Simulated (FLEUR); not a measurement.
NiO2:

```
CELL_PARAMETERS angstrom
2.79878 0.00000 0.00000
-1.39939 2.42382 0.00000
0.00000 0.00000 4.61827
ATOMIC_POSITIONS crystal
Ni 0.00000 0.00000 0.50000
O 0.33333 0.66667 0.29396
O 0.66667 0.33333 0.70604
```

The cell comes from a database or a generator and needn't be the stable form of this composition.

Base run:

```yaml
Program: FLEUR MaX-R8.1 (later development tree)
Functional: LDA
Potentials_or_basis: all-electron
Basis: FLAPW
Kmax: 5.27 1/bohr
k_mesh: 11 × 11 × 6
Occupations: fermi-dirac, width 0.05 eV
Spin: collinear spin, ferromagnetic start
Starting_moments: "[1.0, 0.0, 0.0] μB"
```

Its results: band gap on the k mesh 0.82 eV, indirect (least direct gap 1.09 eV); net moment 0.00 μB per cell.

Task: The run is repeated on the same cell with these changes: functional from LDA to PBEsol. What comes out?

Result: Band gap on the k mesh 0.89 eV, indirect (least direct gap 1.15 eV); net moment 0.00 μB per cell.

A k mesh can miss the band edges.

Wall time of the runs with 3 atoms in the input: LDA band structure, 7.4 min on one thread of Arm Neoverse V2; PBEsol band structure, 8.4 min on one thread of Arm Neoverse V1. Each time covers all that its run computed. The hosts were shared with other jobs.
